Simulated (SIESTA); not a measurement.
Crystal: In2Se3.

```xyz
5
Lattice="3.9754 0.0000 0.0000 1.9861 3.4440 0.0000 0.0164 0.0283 9.8641" Properties=species:S:1:pos:R:3 pbc="T T T"
In    3.9765    2.2985    1.8705
In    2.0014    1.1738    7.9936
Se    3.9893    2.3226    6.6715
Se    1.9886    1.1498    3.1926
Se    0.0000    0.0000    0.0000
```

The cell comes from a database or a generator and needn't be the stable form of this composition.

Base run:

```yaml
Program: SIESTA 5.4.2
Functional: LDA
Potentials_or_basis: PseudoDojo 0.4 standard (LDA files)
Basis: DZP (energy shift 0.003 Ry; two zetas on semicore shells)
Grid_cutoff: 500 Ry
Energy_shift: 0.003 Ry
k_mesh: 8 × 8 × 3
Occupations: fermi-dirac, width 0.05 eV
Spin: no spin polarisation
```

Its results: band gap on the k mesh 0.12 eV, indirect (least direct gap 0.52 eV); pressure -1.9 GPa; largest force 0.106 eV/Å.

Question: The run is repeated on the same cell with these changes: functional from LDA to PBEsol; potentials or basis from PseudoDojo 0.4 standard (LDA files) to PseudoDojo 0.4 standard (PBEsol files). What comes out?

Answer: Band gap on the k mesh 0.20 eV, indirect (least direct gap 0.61 eV); pressure -0.1 GPa; largest force 0.212 eV/Å.

Caveats: spin-orbit coupling is left out, which moves the levels of the heavy elements; the basis of atomic orbitals isn't converged, which shifts pressures, moduli and gaps.

A k mesh can miss the band edges.

Not every run made on this cell is shown here.

Wall-clock times with 5 atoms in the input: LDA band structure, 74 s on one thread of Arm Neoverse V2; PBEsol band structure, 94 s on one thread of Arm Neoverse V1. Launch command: `siesta In2Se3.fdf > In2Se3.out 2>&1`. The times give a sense of scale, and aren't a controlled comparison. The hosts were shared with other jobs.
